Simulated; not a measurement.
# Ga₂Cu on a mismatched substrate

Method: DFT PBEsol, scalar-relativistic, plane waves, PAW. Settings: 420 eV cutoff, 16×16×8 k-mesh, Gaussian smearing of 0.10 eV, no spin polarisation.

The relaxed crystal:

```yaml
crystal:
  lattice:
    - [2.80406, 0.00000, 0.00000]
    - [0.00000, 2.80406, 0.00000]
    - [0.00000, 0.00000, 5.74257]
  atoms:
    - { symbol: Ga, position: [0.50000, 0.50000, 0.28327] }
    - { symbol: Ga, position: [0.50000, 0.50000, 0.71673] }
    - { symbol: Cu, position: [0.00000, 0.00000, 0.00000] }
```

The a-b plane is strained alike in both directions, as on a substrate, while c and the atoms relax within the symmetry that the strain leaves. Stress is positive in compression; energies are free energies at the smearing used, per atom. In a metal the modulus and the response of c depend on the k mesh and the smearing, and in simple metals such as Al they can be off by tens of per cent.

```tsv
strain (%)	c (Å)	σ in plane (GPa)	ΔE (meV/atom)
-4.5	5.9204	8.88	34.17
-3.0	5.8634	5.37	14.37
-1.5	5.8012	2.51	3.58
+0.0	5.7426	-0.01	0.00
+1.5	5.6905	-2.29	3.38
+3.0	5.6387	-4.16	12.67
+4.5	5.5785	-5.57	26.70
```

**Question.** Get the biaxial modulus twice, from the stresses and from the energies of the innermost pair.

**Answer.** From stress: M = −Δσ/Δε = (2.51 − (-2.29)) / 0.030 = 160 GPa. Two in-plane directions each store σε/2, so the energy density is Mε²: M = (mean ΔE)/(V ε²) = 3.48 meV / (15.051 Å³ × 0.015²) × 0.16022 GPa Å³/meV = 165 GPa. The two differ by 3 %: energies of a few meV carry noise.

**Question.** How well does Mε², with M from the stresses, predict the outermost points?

**Answer.** 30.4 meV predicted against 34.2 computed at -4.5 %; 30.4 meV predicted against 26.7 computed at +4.5 %. Compression costs more than stretching, the usual sign of bonds that stiffen as they shorten.

**Question.** How does c respond, and up to what thickness can a film with 1 % or 2 % misfit stay coherent on a thick substrate?

**Answer.** c answers with ε_c = −0.64 ε. In an isotropic solid that ratio is 2ν/(1 − ν), so ν = r/(2 + r) = 0.24. A film of thickness h stores Mε²h per area, 16.0 mJ/m² per nm at 1 %. The Matthews–Blakeslee balance for pure edge misfit dislocations, h = b/(8πf(1 + ν)) × (ln(h/b) + 1), with b taken as the in-plane vector a = 2.80 Å, solved by iteration, gives 3.0 nm at f = 1 % and 1.0 nm at 2 %. This is an isotropic estimate in which the moduli cancel; the real Burgers vector, glide system, anisotropy and slow kinetics can shift it by a factor of a few, mostly upward.

Wall time of the runs with 3 atoms in the input, where recorded: PBEsol single point, 11 s; PBEsol cell relaxation (6 runs), 31 to 44 s each. They ran on one thread (processor not recorded). This isn't a like-for-like benchmark. The program was a development build.
